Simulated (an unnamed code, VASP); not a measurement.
**Cross-check of Ga36HN35 (H_N) between VASP and the unnamed code**

One calculation is typed for both programs; each brings its own data sets. How far apart do they land? Of the first pair: The structure shown is the start of the unnamed-code relaxation below; VASP solves that cell, so the two are compared at the walk's first step.

Method: plane waves, with VASP 6.6.1 beside it; r2SCAN, in the unnamed code.

## 1. The structure

The cell holds 72 atoms: 36 Ga, 35 N and 1 H. Its edges and angles: a = 9.550 Å, b = 9.550 Å, c = 10.368 Å, α = 90.0°, β = 90.0°, γ = 120.0°. It derives from GaN (GaN (P6_3mc)). Nearest the centre at fractional (0.556, 0.444, 0.438): H72 at 0.05 Å, Ga14 at 1.94 Å, Ga17 at 1.95 Å, Ga30 at 1.95 Å, Ga18 at 1.95 Å, N49 at 3.15 Å, N53 at 3.15 Å, N55 at 3.16 Å. The cell carries charge +1.

As a file:

```xyz
72
Lattice="9.5498 0.0000 0.0000 -4.7749 8.2704 0.0000 0.0000 0.0000 10.3677" Properties=species:S:1:pos:R:3 pbc="T T T"
Ga    1.5950    0.9300    2.6360
Ga   -0.0230    1.8290    5.2230
Ga    1.6100    0.8720    7.7720
Ga    0.0170    1.8680   10.3270
Ga   -0.0410    3.6470    2.5830
Ga   -1.6410    4.5910    5.1710
Ga   -0.0220    3.6800    7.7260
Ga   -1.6130    4.6270   10.3310
Ga   -1.6290    6.4280    2.5540
Ga   -3.2220    7.3200    5.1730
Ga   -1.6350    6.4540    7.7820
Ga   -3.1340    7.3410   10.3660
Ga    4.7620    0.9490    2.6250
Ga    3.2020    1.8330    5.1330
Ga    4.7720    0.8700    7.7820
Ga    3.2050    1.8540   10.3210
Ga    3.1670    3.7230    2.5950
Ga    1.6060    4.6040    5.2260
Ga    3.2170    3.6870    7.7360
Ga    1.5700    4.6350   10.3440
Ga    1.5760    6.3860    2.5760
Ga    0.0400    7.3620    5.1520
Ga    1.5630    6.4690    7.7540
Ga    0.0420    7.3310    0.0143
Ga    7.9240    0.9000    2.5560
Ga    6.3710    1.8860    5.1910
Ga    7.9360    0.9560    7.7960
Ga    6.3610    1.7900    0.0073
Ga    6.3810    3.6400    2.6190
Ga    4.7970    4.5520    5.1930
Ga    6.3250    3.6810    7.7430
Ga    4.7690    4.6340   10.3330
Ga    4.7480    6.4450    2.6270
Ga    3.1750    7.4010    5.1810
Ga    4.7750    6.4560    7.7270
Ga    3.1370    7.3320   10.3590
N     1.5670    0.9050    4.4990
N     0.0020    1.8880    1.9470
N     1.5930    0.9160    9.7740
N     0.0060    1.8700    7.1710
N    -0.0460    3.6560    4.5350
N    -1.5460    4.6160    1.9470
N     0.0270    3.6770    9.7670
N    -1.5950    4.6180    7.1760
N    -1.5760    6.4690    4.5090
N    -3.1760    7.3060    1.9680
N    -1.5530    6.4430    9.7550
N    -3.1990    7.3900    7.1050
N     4.7760    0.9560    4.5070
N     3.1940    1.7890    1.9430
N     4.8170    0.9010    9.7460
N     3.1790    1.7880    7.1270
N     1.6040    4.5460    1.9530
N     3.1850    3.7230    9.7070
N     1.6360    4.5750    7.1460
N     1.5890    6.4780    4.5190
N     0.0290    7.3660    1.9870
N     1.5960    6.4460    9.7720
N     0.0490    7.3530    7.1410
N     7.9090    0.9300    4.5430
N     6.3990    1.8760    1.9520
N     7.9680    0.8910    9.6840
N     6.3220    1.8300    7.1540
N     6.3590    3.6330    4.5650
N     4.8220    4.5810    1.9600
N     6.3950    3.6350    9.7240
N     4.8220    4.5900    7.1500
N     4.7760    6.4570    4.5840
N     3.1410    7.3260    1.9380
N     4.8030    6.4370    9.7660
N     3.1640    7.3880    7.1050
H     3.1420    3.6900    4.5160
```

## 2. The unnamed code: relaxation, r2SCAN

The unnamed code runs on its PAW soft_1 files.

The two programs are compared at the cell with which this relaxation starts, whose forces are those of its first step.

Contents of input.yaml:

```yaml
crystal:
  lattice:
    - [3.18327261, 0.0, 0.0]
    - [-1.5916363, 2.75679494, 0.0]
    - [0.0, 0.0, 5.18383173]
  atoms:
    - { symbol: Ga, position: [0.666667, 0.333333, 0.499106] }
    - { symbol: Ga, position: [0.333333, 0.666667, 0.999106] }
    - { symbol: "N", position: [0.666667, 0.333333, 0.875894] }
    - { symbol: "N", position: [0.333333, 0.666667, 0.375894] }
  supercell: [3, 3, 2]
  defects: [{ substitution: { at: 34, symbol: H } }]
total_charge: 1
basis:
  ecutwfc: 500
  xc_grid: 2
hamiltonian:
  xc: r2scan
  pseudopotentials: { kind: paw, paw: { folder: soft_1 } }
kpoints:
  mp_grid: { grid: [1, 1, 1], shift: [0.25, 0.25, 0.25] }
magnetization:
  spin_polarized: true
  initial_magnetization: 1
  spin_locking: { lock_magnetization: hard }
scf:
  occupations: { method: fixed }
  max_iter: 60
output:
  forces: true
  charged_corrections:
    epsilon: [5.83, 5.83, 6.02]
    static_epsilon: [10.1, 10.1, 11.19]
    defect_position: [0.555556, 0.444444, 0.437947]
relax:
  f_tol: 0.02
  max_steps: 60
  random_displacement: { amplitude: 0.05, seed: 1448 }
checkpoint:
  write: "../qp1_M1.relax.run"
  compress: false
  write_wavefunctions: true
  write_every: 100000
```

The run is started by

```bash
> dft run input.yaml --threads 32 --pin off --max-ram 84787MiB --backend cuda --events-out ev --progress --plain --runs-dir out --max-vram 78GiB
```

Numbers of over 12 decimals in the logs are rounded to 6 here.

Log:

```text
Warning: This run holds its total moment fixed (magnetization.spin_locking.lock_magnetization: hard) and mixes its density by anderson or broyden (scf.mixing.algorithm, typed or taken by auto). Slabs with a fixed moment have converged under broyden above another state at the same moment, at the default mixing steps and at smaller ones, and under scf.lower_state_search: standard, light or off a state that such a mixer
Engine: dft, aarch64-unknown-linux-gnu
Pseudopotentials: kind: paw
Pseudopotential: Ga, paw, valence charge 13, recommended cutoff 500 eV (meta_gga), soft_1/Ga.paw
Pseudopotential: N, paw, valence charge 5, recommended cutoff 500 eV (meta_gga), soft_1/N.paw
Pseudopotential: H, paw, valence charge 1, recommended cutoff 500 eV (meta_gga), soft_1/H.paw
Functional definition: r2SCAN
  parameter k0 = 0.174
  parameter k1 = 0.065
  parameter a1 = 4.9479
  exchange = r2scan_x(k0 = k0, k1 = k1, a1 = a1)
  correlation = r2scan_c
[...]
Crystal: 72 atoms, lattice volume = 818.845 Å³
Basis set: ecut = 500 eV, 20899 PW (Γ), exchange–correlation on 144×144×160 points (8 copies of the dense FFT grid, shifted against one another)
Bands: 394, of which v1, the nominal top of the filled ones, is band 322 counted from 1 (321 counted from 0)
Symmetry: 1 space group operations
k-points: 1
Non-local potential: Ga, projectors of the file, l = 0: 2, l = 1: 2, l = 2: 3, l = 3: 1
Non-local potential: N, projectors of the file, l = 0: 2, l = 1: 2, l = 2: 1
Non-local potential: H, projectors of the file, l = 0: 2, l = 1: 1
PAW form: soft (Blöchl's): semilocal exchange-correlation on the pseudo side does not see the compensation charge
PAW frozen core: Ga, regenerated for the run's functional (the file was generated under x = pbe(κ = 0.804, μ = 0.219515), c = pbe(β = 0.066725))
PAW frozen core: N, regenerated for the run's functional (the file was generated under x = pbe(κ = 0.804, μ = 0.219515), c = pbe(β = 0.066725))
PAW one-centre angular grid: Ga, 590 points (default); XC on 160 Gauss nodes
PAW one-centre angular grid: N, 302 points (default); XC on 160 Gauss nodes
PAW one-centre angular grid: H, 302 points (default); XC on 160 Gauss nodes
Initial density: superposition of atomic densities (chi_scale 0.1, normalization cell, long waves kept (reshape's long-wave potential 0.27 eV rms))
Starting moments: Σ|m| = 1 μB on 72 of 72 sites
Initial wavefunctions: pseudopotential atomic-orbital guess
[...]
Functional: x = r2scan, c = r2scan; τ floored in thin density (d = 2e-4 eV/Å³)
SCF iter   1: F=—  HF=-150005.052021 eV  |Δ(HF+E_count)|=         —  Δρ=6.03e-2 (↑5.82e-2 ↓6.03e-2)  dr2=8.87e1  dr2_τ=2.44e0  dr2_m=6.93e-2  M=1.000 μB ∫|m|=1.068 μB  Hψ=2066
preconditioner: auto → Resta (q_TF=auto, 2.621 Å⁻¹)  ε∞=4.4  [insulator: Δε(μ)=0.236 eV  Ē_g=17.970 eV  n_scr=236 (ndim 8)  ℏωp=32.9 eV  f_vac=0.000  ε∞_Penn≈4.4]
spin=Collinear: Resta preconditioning applied to the charge; magnetization (m = ρ↑ − ρ↓) channel mixes plain (no charge-response kernel on spin).
SCF iter   2: F=—  HF=-149990.013667 eV  |Δ(HF+E_count)|=    1.50e1  Δρ=3.78e-2 (↑3.78e-2 ↓3.75e-2)  dr2=3.17e1  dr2_τ=1.28e-1  dr2_m=2.60e-3  M=1.000 μB ∫|m|=1.206 μB  Hψ=1495  κ⁻¹=1.0e0(r=1)
[...]
SCF iter  13: F=-149986.915622 eV  HF=-149986.915615 eV  |Δ(HF+E_count)|=   1.50e-5  Δρ=1.58e-5 (↑1.54e-5 ↓1.58e-5)  dr2=3.35e-6  dr2_τ=3.25e-8  dr2_m=6.16e-8  M=1.000 μB ∫|m|=1.173 μB  Hψ=2084
SCF 1 converged in 13 iterations: F = -149986.915622 eV  dr2 = 3.35e-6
  greatest PAW one-centre occupation: 0.994 electrons in one spin orbital (limit 2), on the Ga atom at site 17 (counted from 0), in its partial waves of l = 2
relax step   1: F+E_penalty+E_count = -149986.91562160 eV  Δ(F+E_penalty+E_count) = +0.000e0 eV  max|allowed force component| = 2.029e0 eV/Å  Δτ_max = 0.0000 Å  (13 SCF iters, dr2 threshold 1.00e-5 eV, accepted)
[...]
Starting moments: Σ|m| = 1 μB on 72 of 72 sites; this step starts from the density that it was given
[...]
preconditioner: auto → Resta (q_TF=auto, 2.621 Å⁻¹)  ε∞=4.5  [insulator: Δε(μ)=0.794 eV  Ē_g=17.504 eV  n_scr=236 (ndim 8)  ℏωp=32.9 eV  f_vac=0.009  ε∞_Penn≈4.5]
[...]
SCF 2 converged in 8 iterations: F = -149988.627204 eV  dr2 = 3.58e-5
[...]
SCF 3 converged in 8 iterations: F = -149989.107054 eV  dr2 = 6.83e-6
[...]
SCF 4 converged in 8 iterations: F = -149989.239363 eV  dr2 = 4.61e-6
[...]
SCF 5 converged in 7 iterations: F = -149989.325062 eV  dr2 = 1.43e-5
[...]
SCF 6 converged in 8 iterations: F = -149989.352737 eV  dr2 = 2.53e-6
[...]
SCF 7 converged in 8 iterations: F = -149989.371838 eV  dr2 = 1.91e-6
[...]
SCF 8 converged in 7 iterations: F = -149989.382251 eV  dr2 = 4.19e-6
[...]
SCF 9 converged in 9 iterations: F = -149989.372140 eV  dr2 = 1.22e-6
[...]
SCF 10 converged in 11 iterations: F = -149989.379746 eV  dr2 = 2.60e-8
[...]
SCF 11 converged in 10 iterations: F = -149989.384712 eV  dr2 = 2.41e-8
[...]
iter 1 solved again at ethr=3.82e-12 eV; its pass at ethr=3.10e-3 eV (dr2=2.46e-8 eV) is discarded
SCF iter   1: F=—  HF=-149989.384712 eV  |Δ(HF+E_count)|=         —  Δρ=1.00e-6 (↑1.00e-6 ↓9.85e-7)  dr2=2.41e-8  dr2_τ=1.21e-10  dr2_m=1.72e-10  M=1.000 μB ∫|m|=1.128 μB  Hψ=2837
[...]
SCF iter   2: F=-149989.384712 eV  HF=-149989.384712 eV  |Δ(HF+E_count)|=   1.11e-8  Δρ=7.69e-7 (↑7.68e-7 ↓7.69e-7)  dr2=1.44e-8  dr2_τ=6.13e-11  dr2_m=1.05e-11  M=1.000 μB ∫|m|=1.128 μB  Hψ=1440
SCF 12 converged in 2 iterations: F = -149989.384712 eV  dr2 = 1.44e-8
[...]
NSCF: frozen V_eff on 1 k-points
the band table was solved once a step of the walk had ended and its energy, with any forces and stress, was formed, with the checks that follow a solve (2853 applications of the Hamiltonian). They found nothing against the state; the energy, forces and stress were not computed again (output.eigenvalues in the input reference)
SCF converged after 2 iterations
Stability not checked: this state was not tested for a lower state beside it, because the mixer in use, unlike msr1, does not test its closes by its own steps (another_mixer; see scf.mixing.algorithm and scf.lower_state_search)
Magnetization: 1.0000 μB (322.0000 up, 321.0000 down)
Absolute magnetization: 1.1290 μB (∫|ρ↑−ρ↓|, with the PAW one-centre terms)
Spin contamination: 0.0042 ħ² per cell (⟨S²⟩ above its minimum at these occupations)
Per-site moments (μB) at R_I (Å): [(-0.000239668, 0.798929), (-2.454869094340056e-6, 0.801244), (0.00628539, 0.784811), (0.000376878, 0.799367), (4.5483569483816323e-5, 0.798942), (9.965500361039408e-5, 0.801263), (0.00149789, 0.796894), (0.00068676, 0.798942), (-1.3060237911208871e-5, 
Free energy (F): -149989.384712 eV
Harris-Foulkes:  -149989.384712 eV  (|F-HF|=1.12e-8)
Internal energy: -149989.384712 eV  (E = F + TS)
E sigma→0 (E₀):  -149989.384712 eV
Fermi energy:    10.825864 (↑ 10.825864, ↓ 9.030493) eV
--- Per-component energies (eV) ---
  E_band       = -610.463559
  E_kinetic    = 8527.637331
  E_local      = -51314.908378  (includes V_loc(G=0)·N_el)
  E_nonlocal   = -1948.103783
  E_hartree    = 32528.195669
  E_xc         = -4111.984252
  E_vxc        = -4957.429547  (∫ρ·V_xc dr)
  E_paw        = -76954.786019  (= ΣΔE_a)
  E_vpaw       = -16243.949807  (= ΣTr[D̂ρ^β])
  E_aug_tail   = 0.000793  (compensation charges beyond the density's cutoff)
  E_vtau       = 269.898133  (kinetic-family band-sum trace: ∫τ·v_τ [+ j·A + Jᵃ·Aᵃ] dr)
  E_ewald      = -56690.890952
  E_core_change = -24.545120  (= ΣΔE_core)
  E_smearing   = -0.000000  (= −TS)
  E_closure    = 0.000000  (closes the sum)
  E_deformation_potential = 17.997330  (in the stress; not in F)
  Σ components = -149989.384712   (vs F -149989.384712, Δ=0.00e0)
--- Forces (eV/Å), atoms counted from 1 ---
  atom   1  Ga    -0.00348207    -0.00624840     0.00026114
  atom   2  Ga     0.00054375    -0.00639790     0.00159601
  atom   3  N     -0.01088324    -0.01763119     0.00096960
  atom   4  N     -0.00131561     0.00238241    -0.00337396
  atom   5  Ga     0.00439043     0.00127391    -0.00245979
  atom   6  Ga     0.00035138     0.00050800     0.00103789
  [... 66 more lines of this table ...]
  max |Σ_I F_I| component: 4.90e-3 eV/Å
--- Charged-cell corrections in eV (Makov–Payne, q = +1.000 e, ε = [10.100, 10.100, 11.190]) ---
  F (periodic)     = -149989.384712  (uncorrected; the corrections below are reported, never added to it)
  E_corr1          = +0.209877  (monopole, q²α_M/2ε̄L, of the cell on which ε is isotropic)
  F Makov-Payne    = -149989.174835  (F + E_corr1; no measured alignment; for a localised charge, not one spread in a band: unchecked)
  no potential alignment in this run, which stands beside a crystal: run the host's input off dft write-host-input, and read the two finished runs by dft place-levels (neither reads a slab, a wire or a sheet, whose cell leaves a vacuum)
--- Band table (eV) ---
  k-point 0 ↑: bands = ["-7.2177", "-7.0194", "-7.0027", "-6.9374", "-6.7959", "-6.7603", "-6.6570", "-6.6375", "-6.5982", "-6.5533", "-6.5446", "-6.5216", "-6.5142", "-6.4827", "-6.4591", "-6.4484", 
  k-point 0 ↓: bands = ["-7.2024", "-7.0037", "-6.9891", "-6.9197", "-6.7766", "-6.7491", "-6.6354", "-6.6197", "-6.5851", "-6.5331", "-6.5238", "-6.5077", "-6.4949", "-6.4672", "-6.4503", "-6.4402", 
--- Relaxed structure (11 steps of the walk, 9 accepted, 0 SCFs on fresh bases) ---
  F+E_penalty+E_count = -149989.38471194 eV   max|allowed force component| = 1.817e-2 eV/Å
  atoms:
    - { symbol: Ga, position: [0.219452, 0.108136, 0.248432] }
    - { symbol: Ga, position: [0.112945, 0.224967, 0.500673] }
    - { symbol: N, position: [0.218764, 0.109345, 0.436866] }
    - { symbol: N, position: [0.112068, 0.222732, 0.188681] }
    - { symbol: Ga, position: [0.222571, 0.112704, 0.748779] }
    - { symbol: Ga, position: [0.111431, 0.223099, 1.000116] }
  [... 66 more lines of this table ...]
```

It took 15 s on 1 × NVIDIA GB200 (shared by up to 2 runs) with 32 threads of Arm Neoverse V2, shared host; peak memory 2.4 GiB.

(Continued in part 2 of 2.)

[Lines on the potential files, build, host, timing and source positions are cut from VASP's logs without a mark.]

[Logs are printed without paths, hosts, clocks, repeated set-up lines and the standing remarks that a program may print on its own settings, such as how far it seeks lower states.]

[Hosts, paths, dates, database ids (printed as entryN), source tags and the programs' standing remarks are cut or masked in the printed files.]

[VASP runs that did not converge can be left out without a line of their own.]
